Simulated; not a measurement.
## Which magnetic order does CrIr3 (Pm-3m) prefer in this cell?

The geometry is a structure from the Materials Project, held fixed and not relaxed.

Functional, mesh and filling: PBE, 9×9×9 k mesh, Fermi–Dirac smearing of 0.05 eV. PAW means the program on its default frozen-core files; LAPW is all-electron LAPW. Site moments are integrated in spheres about the atoms, whose radii differ between the methods.

The first input and its command:

```yaml
crystal:
  lattice:
    - [3.8141374133, 0.0, 0.0]
    - [0.0, 3.8141374133, 0.0]
    - [0.0, 0.0, 3.8141374133]
  atoms:
    - { symbol: Cr, position: [0.0, 0.0, 0.0], spin: 3.0 }
    - { symbol: Ir, position: [0.0, 0.5, 0.5], spin: 0.8 }
    - { symbol: Ir, position: [0.5, 0.5, 0.0], spin: 0.8 }
    - { symbol: Ir, position: [0.5, 0.0, 0.5], spin: 0.8 }
magnetization:
  spin_polarized: true
kpoints:
  mp_grid: { grid: [9, 9, 9] }
scf:
  occupations: { method: fermi_dirac, width: 0.05 }
  lower_state_search: "off"
hamiltonian:
  xc: pbe
  pseudopotentials: { kind: paw }
output:
  forces: true
  stress: true
  eigenvalues: true
  populations: true
  write_density: true
  write_potential: true
  elf: true
  volumetric_format: npy
```

Command: `dft run input.yaml --threads 2 --pin off --max-ram 6144MiB --backend cpu --events-out ev --progress --plain --runs-dir out`

The input for «start Cr1↑ Ir2↑ Ir3↑ Ir4↓» by LAPW differs from it in these lines, output keys apart:

```diff
-    - { symbol: Ir, position: [0.5, 0.0, 0.5], spin: 0.8 }
+    - { symbol: Ir, position: [0.5, 0.0, 0.5], spin: -0.8 }
-  pseudopotentials: { kind: paw }
+  pseudopotentials: { kind: all_electron, lapw: { basis_error: 0.001 } }
```

Energies count from the run that starts all moments parallel. Patterns list the atoms that start with 0.5 μB or more.

```csv
start,ΔF PAW (meV/atom),ΔF LAPW (meV/atom),"largest moment, PAW (μB)","M, PAW (μB/cell)","order at the end, PAW","P, PAW (GPa)"
"Cr1↑, Ir2↑, Ir3↑, Ir4↑",0.0,0.0,1.69,1.16,changed,1.3
"Cr1↑, Ir2↑, Ir3↓, Ir4↓",0.0,0.0,1.69,1.16,changed,1.3
"Cr1↑, Ir2↑, Ir3↑, Ir4↓",0.0,0.0,1.69,1.16,changed,1.3
"Cr1↑, Ir2↓, Ir3↓, Ir4↓",0.0,–,1.69,1.16,kept,1.3
no spin polarisation,?,–,0.00,0.00,–,-1.5
```

Problem. What belongs in the row "no spin polarisation", column "ΔF PAW (meV/atom)"?

Solution. +41.9.

The lowest of these ends as follows. Site moments (μB): Cr1 1.69, Ir2 -0.18, Ir3 -0.18, Ir4 -0.18. Cell moment 1.16 μB. Orders of other supercells weren't tried and can lie lower.

The start Cr1↑, Ir2↑, Ir3↑, Ir4↑ ends so. Site moments (μB): Cr1 1.69, Ir2 -0.18, Ir3 -0.18, Ir4 -0.18. Cell moment 1.16 μB.

The start Cr1↑, Ir2↑, Ir3↓, Ir4↓ ends so. Site moments (μB): Cr1 1.69, Ir2 -0.18, Ir3 -0.18, Ir4 -0.18. Cell moment 1.16 μB.

The runs typed with the search for lower states off end where their start leads. Spin–orbit coupling is left out although heavy atoms are present. The magnetic state is the one that this cell and start allow. It needn't be the compound's measured order, which may need a larger cell or be absent.

Run times: 8 timed runs behind this (inputs of 4 atoms) took 0.95 s to 2.3 min of wall time each (median 8.7 s), on 2 threads of Intel Xeon Platinum 8559C (Emerald Rapids). The hosts were shared, and the program was a development build.
